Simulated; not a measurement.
**Point defect: Si on a Ga site in Ga2O3**

These are results of an electronic-structure code, DFT PBE, scalar-relativistic, plane waves, PAW, not measurements. Run with 420 eV cutoff, 2×2×2 k-mesh, shifted by half a step, Gaussian smearing of 0.01 eV, collinear spin.

Host crystal, relaxed:

```yaml
crystal:
  lattice:
    - [6.22710, -1.54165, 0.00622]
    - [6.22710, 1.54165, 0.00622]
    - [-1.39798, 0.00000, 5.70894]
  atoms:
    - { symbol: Ga, position: [0.34150, 0.34150, 0.68582] }
    - { symbol: Ga, position: [0.65850, 0.65850, 0.31418] }
    - { symbol: Ga, position: [0.91007, 0.91007, 0.20527] }
    - { symbol: Ga, position: [0.08993, 0.08993, 0.79473] }
    - { symbol: O, position: [0.50398, 0.50398, 0.74331] }
    - { symbol: O, position: [0.49602, 0.49602, 0.25669] }
    - { symbol: O, position: [0.82630, 0.82630, 0.43567] }
    - { symbol: O, position: [0.17370, 0.17370, 0.56433] }
    - { symbol: O, position: [0.16351, 0.16351, 0.10920] }
    - { symbol: O, position: [0.83649, 0.83649, 0.89080] }
```

Supercell of 60 atoms, rows in host cell vectors: -1 2 1; -2 1 -1; 1 -2 1. Atoms relax at the host's cell from a start displaced at random by 0.06 Å near the defect, so other minima may exist. The cell is small, so energies carry finite-size errors of tenths of an eV. The host's Kohn–Sham gap is 2.01 eV. Atoms are taken from and returned to the elements' standard states.

Starting moments were lost in some runs.

Defect: Si on a Ga site at (0.341, 0.341, 0.686) of the host cell.

(1) What is the formation energy of the neutral defect?

(2) Does the neutral defect carry a moment, and how do its surroundings relax?

Results:

(1) -0.57 eV.

(2) It adds no moment. The nearest neighbours before are 3 O at 1.97 Å, 1 O at 2.04 Å, 2 O at 2.11 Å; after relaxation the atoms near the site are 2 O at 1.80 Å, 1 O at 1.83 Å, 1 O at 1.88 Å, 2 O at 1.92 Å; the largest move is 0.20 Å.

Cost: 2 runs of about 68 core-minutes in all, on Intel Xeon Processor @ 2.50GHz (Skylake/Cascade Lake) (shared hosts).